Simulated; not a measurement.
Rb3Sb: what symmetry allows forces and stress to be

```yaml
crystal:
  lattice:
    - [0.00000, 4.24701, 4.24701]
    - [4.33564, -0.08863, 4.33564]
    - [4.24701, 4.24701, 0.00000]
  atoms:
    - { symbol: Rb, position: [0.00465, 0.98605, 0.00465] }
    - { symbol: Rb, position: [0.74587, 0.76239, 0.74587] }
    - { symbol: Rb, position: [0.25308, 0.24077, 0.25308] }
    - { symbol: Sb, position: [0.49640, 0.51079, 0.49640] }
```

Method: DFT PBE, scalar-relativistic, plane waves, PAW.

Cutoff 420 eV; k points 8×8×8 on the computed 4-atom cell (Γ-centred); Gaussian smearing, width 0.05 eV; no spin polarisation.

This distorted cell has space group R3m, with 6 operations.

Without a calculation: in which directions can each atom feel a force?

A force must be left unchanged by every operation that keeps its atom in place, so it lies in the space that those operations leave fixed. Atoms that the group maps onto each other feel forces of one size.
| atom | site symmetry | operations at the site | equivalent to atom | allowed force (Cartesian) |
| --- | --- | --- | --- | --- |
| Rb1 | 3m | 6 | 1 | along (0.58, -0.58, 0.58) |
| Rb2 | 3m | 6 | 2 | along (0.58, -0.58, 0.58) |
| Rb3 | 3m | 6 | 3 | along (0.58, -0.58, 0.58) |
| Sb4 | 3m | 6 | 4 | along (0.58, -0.58, 0.58) |

That leaves 4 independent force components of 12, tied by 1 condition that the forces sum to zero, so 3 remain. A relaxation in this cell that keeps the symmetry moves the atoms in these directions alone.

And the stress tensor?

It must be invariant under the point group, which leaves 2 independent components: xx = yy, xx = zz, yy = zz, yz = xy. Further linear relations between components hold in this frame.

Do the computed values obey this?

Yes. Forces (eV/Å):
```
Rb1  0.030 -0.030  0.030
Rb2 -0.065  0.065 -0.065
Rb3  0.078 -0.078  0.078
Sb4 -0.043  0.043 -0.043
```

Stress (GPa, compression positive, xx yy zz yz xz xy): 1.94 1.94 1.94 0.33 -0.33 0.33. The program imposes the same operations on density, forces and stress, so this confirms the analysis and is no independent test of the calculation.

Run time: the PBE single point behind this (4 atoms in its input) needed 32 s of wall time on one thread (processor not recorded). The program was a development build.
